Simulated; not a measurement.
Polymorphs of Pd

Theory: DFT PBEsol, scalar-relativistic, plane waves, PAW. Settings: cutoff 420 eV, Γ-centred meshes no coarser than 0.19 Å⁻¹ for metals and 0.3 Å⁻¹ for insulators (2π included), Gaussian smearing.

All energies are static (0 K, no zero-point motion). Only the structures computed here compete, so a lower one can exist. The k mesh leaves about 4 meV/atom of noise in metals. No run with spin kept a moment.

| # | started from | space group | atoms | V (Å³/atom) | ΔE (meV/atom) | gap on mesh (eV) |
| --- | --- | --- | --- | --- | --- | --- |
| 1 | database cell | Fm-3m (No. 225) | 1 | 14.5 | 0 | 0.00 |
| 2 | database cell | P6_3/mmc (No. 194) | 4 | 14.6 | 19 | 0.00 |
| 3 | samarium (9R) type | R-3m (No. 166) | 3 | 14.6 | 26 | 0.00 |
| 4 | database cell | P6_3/mmc (No. 194) | 2 | 14.6 | 41 | 0.00 |
| 5 | database cell | Im-3m (No. 229) | 1 | 14.7 | 55 | 0.00 |
| 6 | omega type | P6/mmm (No. 191) | 3 | 14.9 | 130 | 0.00 |
| 7 | beta-tungsten (A15) type | Pm-3n (No. 223) | 8 | 15.0 | 147 | 0.00 |
| 8 | black phosphorus type, changed | Fmmm (No. 69) | 2 | 15.2 | 180 | 0.00 |
| 9 | simple hexagonal type | P6/mmm (No. 191) | 1 | 15.7 | 301 | 0.00 |
| 10 | beta-tin type | I4_1/amd (No. 141) | 2 | 16.0 | 405 | 0.00 |
| 11 | simple cubic type | Pm-3m (No. 221) | 1 | 16.9 | 602 | 0.00 |
| 12 | alpha-boron type, changed | R-3m (No. 166) | 12 | 18.8 | 705 | 0.00 |
| 13 | diamond type | Fd-3m (No. 227) | 2 | 23.0 | 1359 | 0.00 |

The lowest structure: Space group Fm-3m (No. 225), cubic, a = 3.875 Å. Pd has 12 Pd at 2.74 Å.

```xyz
1
Lattice="0.0000 1.9375 1.9375 1.9375 0.0000 1.9375 1.9375 1.9375 0.0000" Properties=species:S:1:pos:R:3 pbc="T T T"
Pd    0.0000    0.0000    0.0000
```

The second: Space group P6_3/mmc (No. 194), hexagonal, a = 2.732 Å, c = 9.020 Å. Pd on Wyckoff site a (2 atoms of the primitive cell) is coordinated by 12 Pd at 2.73–2.75 Å; Pd on Wyckoff site c (2 atoms of the primitive cell) has 12 Pd at 2.73–2.75 Å.

Cost: 28 of the runs behind this (PBEsol cell relaxation) needed 2 s to 16 min of wall time each (median 13 s), on 1 to 8 threads of various Arm Neoverse and Intel Xeon processors (where recorded). Some hosts were shared, and the program was a development build.
